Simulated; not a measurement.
Varying the input for LiIn

The reference input for the program (plane-wave DFT with PAW):

```yaml
crystal:
  lattice:
    - [0.0, 3.393, 3.393]
    - [3.393, 0.0, 3.393]
    - [3.393, 3.393, 0.0]
  atoms:
    - { symbol: Li, position: [0.0, 0.0, 0.0] }
    - { symbol: Li, position: [0.25, 0.25, 0.25] }
    - { symbol: In, position: [0.5, 0.5, 0.5] }
    - { symbol: In, position: [0.75, 0.75, 0.75] }
basis:
  ecutwfc: 420
kpoints:
  mp_grid: { grid: [4, 4, 4] }
hamiltonian:
  xc: pbe
scf:
  occupations: { method: gaussian, width: 0.1 }
output:
  forces: true
  stress: true
  eigenvalues: true
```

Command:

```bash
dft run input.yaml --threads 1 --pin off --max-ram 1331MiB --backend cpu --events-out ev --progress --plain --runs-dir out
```

The run converges in 6 SCF iterations on 8 irreducible k-points: pressure 1.17 GPa, no gap.

Settings here are deliberately varied, not converged. Each trial's input is given as a difference from the reference's; energies are extrapolated to zero smearing where there is one, and pressure is positive in compression. Charged cells sit in a uniform background, and their pressures hang on that convention.

Trial 1:

```diff
 scf:
-  occupations: { method: gaussian, width: 0.1 }
+  occupations: { method: fermi_dirac, width: "300 K" }
+  n_extra_bands: 20
```

The run converges in 6 SCF iterations on 8 irreducible k-points: energy 0.21 meV per atom above the reference, pressure 1.14 GPa, no gap.

Trial 2:

```diff
 scf:
-  occupations: { method: gaussian, width: 0.1 }
+  occupations: { method: fermi_dirac, width: 0.023 }
+  max_iter: 30
+  convergence: { dr2_threshold: "1e-4 eV" }
 output:
-  forces: true
-  stress: true
+  forces: false
+  stress: false
+magnetization:
+  spin_polarized: true
```

The run converges in 8 SCF iterations on 8 irreducible k-points: energy 0.25 meV per atom above the reference, no gap, cell moment 0.00 μB. It warns that no starting moments were given; that not every printed level is settled; that the state wasn't tested for a lower one.

Trial 3 (origin moved):

```diff
 crystal:
   atoms:
-    - { symbol: Li, position: [0.0, 0.0, 0.0] }
-    - { symbol: Li, position: [0.25, 0.25, 0.25] }
-    - { symbol: In, position: [0.5, 0.5, 0.5] }
-    - { symbol: In, position: [0.75, 0.75, 0.75] }
+    - { symbol: Li, position: [0.015, 0.324, 0.112] }
+    - { symbol: Li, position: [0.265, 0.574, 0.362] }
+    - { symbol: In, position: [0.515, 0.824, 0.612] }
+    - { symbol: In, position: [0.765, 1.074, 0.862] }
 basis:
-  ecutwfc: 420
+  ecutwfc: 60
 kpoints:
-  mp_grid: { grid: [4, 4, 4] }
+  mp_grid: { grid: [6, 6, 6], shift: [0.5, 0.5, 0] }
 hamiltonian:
-  xc: pbe
+  xc: pbesol
 scf:
+  max_iter: 88
```

The run converges in 9 SCF iterations on 28 irreducible k-points: pressure -117 GPa (unreliable at so low a cutoff), no gap. It warns that the cutoff lies under the recommended one, 420 eV for these potentials; that the mesh lowers the symmetry.

Trial 4:

```diff
 kpoints:
-  mp_grid: { grid: [4, 4, 4] }
+  mp_grid: { kspacing: 0.65 }
 scf:
+  max_iter: 20
+magnetization:
+  spin_polarized: true
```

The run converges in 11 SCF iterations on 4 irreducible k-points: energy 111 meV per atom above the reference, pressure 1.31 GPa, no gap, cell moment 0.00 μB. It warns that no starting moments were given; that the state wasn't tested for a lower one.

Trial 5:

```diff
 crystal:
+  symmetry: { tolerance: 0.01 }
 basis:
-  ecutwfc: 420
+  ecutwfc: 290
 kpoints:
-  mp_grid: { grid: [4, 4, 4] }
+  mp_grid: { grid: [5, 1, 3] }
 hamiltonian:
-  xc: pbe
+  xc: pbesol
 scf:
+  mixing: { beta: 0.081, ndim: 4, preconditioner: none }
+  initial_density: { chi_scale: 0, normalization: atom }
+  max_iter: 53
```

The run converges in 8 SCF iterations on 8 irreducible k-points: pressure 4.08 GPa, largest force 0.603 eV/Å, no gap. It warns that the cutoff lies under the recommended one, 420 eV for these potentials; that the mesh lowers the symmetry.

Trial 6:

```diff
 hamiltonian:
-  xc: pbe
+  xc: blyp
+  dispersion: d3bjatm
 scf:
-  occupations: { method: gaussian, width: 0.1 }
+  occupations: { method: tetrahedron_uncorrected }
+  max_iter: 20
```

The run converges in 7 SCF iterations on 8 irreducible k-points: pressure -1.97 GPa, no gap. It warns that the printed bands weren't solved further after the SCF.

Trial 7:

```diff
+total_charge: 0.5
 hamiltonian:
-  xc: pbe
+  xc: pbesol
 scf:
+  mixing: { algorithm: msr1, ndim: 4, preconditioner: kerker_dos }
+  max_iter: 74
```

The run converges in 7 SCF iterations on 8 irreducible k-points: pressure 3.16 GPa (with the neutralising background of the charged cell), no gap.

Trial 8:

```diff
 basis:
-  ecutwfc: 420
+  ecutwfc: 650
 hamiltonian:
-  xc: pbe
+  xc: blyp
 scf:
+  mixing: { preconditioner: kerker_dos }
+  initial_density: { chi_scale: 0, normalization: atom }
+  max_iter: 80
+  convergence: { dr2_threshold: "1e-9 eV" }
```

The run converges in 8 SCF iterations on 8 irreducible k-points: pressure 3.44 GPa, no gap. It warns that the SCF threshold is loose for the stress.

Trial 9:

```diff
 crystal:
   atoms:
-    - { symbol: Li, position: [0.0, 0.0, 0.0] }
+    - { symbol: Li, position: [0.0736811082, -0.0736811082, 0.0736811082] }
 basis:
-  ecutwfc: 420
+  ecutwfc: "42 Ry"
 kpoints:
-  mp_grid: { grid: [4, 4, 4] }
+  mp_grid: { grid: [2, 2, 2] }
 hamiltonian:
+  hubbard: { sites: [{ species: Ce, l: d, u_eff: 4.0 }], projectors: atomic }
 scf:
-  occupations: { method: gaussian, width: 0.1 }
+  occupations: { method: tetrahedron }
+  max_iter: 93
 output:
+  dos: {}
```

The program refuses the input:

```text
Error: inconsistent input (hamiltonian.hubbard.sites[].species, crystal.atoms): hamiltonian.hubbard: Ce is not a species of this cell
```

Next try, with these keys changed back:

```diff
 hamiltonian:
-  hubbard: { sites: [{ species: Ce, l: d, u_eff: 4.0 }], projectors: atomic }
```

The run converges in 8 SCF iterations on 5 irreducible k-points: energy 589 meV per atom above the reference, pressure 4.24 GPa, largest force 0.312 eV/Å, no gap. It warns that the printed bands weren't solved further after the SCF; that forces and stress under tetrahedra may miss the energy's slope.

Trial 10:

```diff
 kpoints:
-  mp_grid: { grid: [4, 4, 4] }
+  mp_grid: { grid: [2, 2, 2], shift: [0.94, 0.53, 0.7] }
 scf:
-  occupations: { method: gaussian, width: 0.1 }
+  occupations: { method: tetrahedron }
```

The run converges in 6 SCF iterations on 8 irreducible k-points: energy 125 meV per atom below the reference, pressure 1.48 GPa, largest force 0.163 eV/Å, gap on the sampled k-points 0.92 eV (the reference is a metal, so it comes from the sampling or the changed settings). It warns that the printed bands weren't solved further after the SCF; that the mesh lowers the symmetry; that forces and stress under tetrahedra may miss the energy's slope.

Trial 11:

```diff
 basis:
-  ecutwfc: 420
+  ecutwfc: 160
 kpoints:
-  mp_grid: { grid: [4, 4, 4] }
+  mp_grid: { grid: [1, 3, 1], shift: [0, 0, 0.5] }
+  band_path: { path: [VBM, CBM], npoints: 5 }
 hamiltonian:
-  xc: pbe
+  xc: r2scan
+  hubbard: { sites: [{ species: In, l: d, u_eff: 3.2 }] }
 scf:
+  max_iter: 300
```

The run converges in 11 SCF iterations on 2 irreducible k-points: pressure 5.92 GPa (unreliable at so low a cutoff), largest force 1.100 eV/Å (unreliable too), no gap. It warns that the cutoff lies under the recommended one, 500 eV for these potentials; that the mesh lowers the symmetry. Under a U the state reached may not be the lowest.

Trial 12:

```diff
 crystal:
   atoms:
-    - { symbol: Li, position: [0.25, 0.25, 0.25] }
+    - { symbol: Li, position: [0.25, 0.25, 0.25], spin: -2.0 }
 basis:
+  ecutrho_ratio: 10
+  xc_grid: 4
 kpoints:
-  mp_grid: { grid: [4, 4, 4] }
+  mp_grid: { grid: [1, 1, 1], shift: [0, 0, 0.5] }
 scf:
+  lower_state_search: "off"
+  n_extra_bands: 2000
+  max_iter: 85
 output:
+  populations: true
+magnetization:
+  spin_polarized: false
```

The program refuses the input:

```text
Error: inconsistent input (magnetization.spin_polarized): false but per-atom `spin:`, `per_species`, `initial_magnetization`, `magnetic_field`, or `spin_locking` is set
```

Next try, with these keys changed back:

```diff
 crystal:
   atoms:
-    - { symbol: Li, position: [0.25, 0.25, 0.25], spin: -2.0 }
+    - { symbol: Li, position: [0.25, 0.25, 0.25] }
 scf:
-  lower_state_search: "off"
 output:
-  populations: true
-magnetization:
-  spin_polarized: false
```

The program refuses the input:

```text
Error: inconsistent input (scf.n_extra_bands, basis.ecutwfc, kpoints): n_bands = 2016 exceeds the smallest per-k basis n_pw = 1502 (k-point 0, counted from 0 among those solved) — raise basis.ecutwfc or lower scf.n_extra_bands
```

Next try, with these keys changed back:

```diff
 scf:
-  n_extra_bands: 2000
```

The run converges in 7 SCF iterations on 1 irreducible k-point: energy 928 meV per atom above the reference, pressure 4.29 GPa, largest force 2.941 eV/Å, gap on the sampled k-points 0.75 eV (the reference is a metal, so it comes from the sampling or the changed settings).

Wall times with 4 atoms in the input, where recorded: PBEsol single point (3 runs), 2.2 to 4.1 s each; PBE single point (7 runs), 3.5 to 7.3 s each; BLYP single point, 4.6 s; BLYP+D3(BJ)+ATM single point, 5.5 s; r2SCAN+U single point, 36 s. They ran on one thread (processor not recorded). This isn't a like-for-like benchmark. The program was a development build.
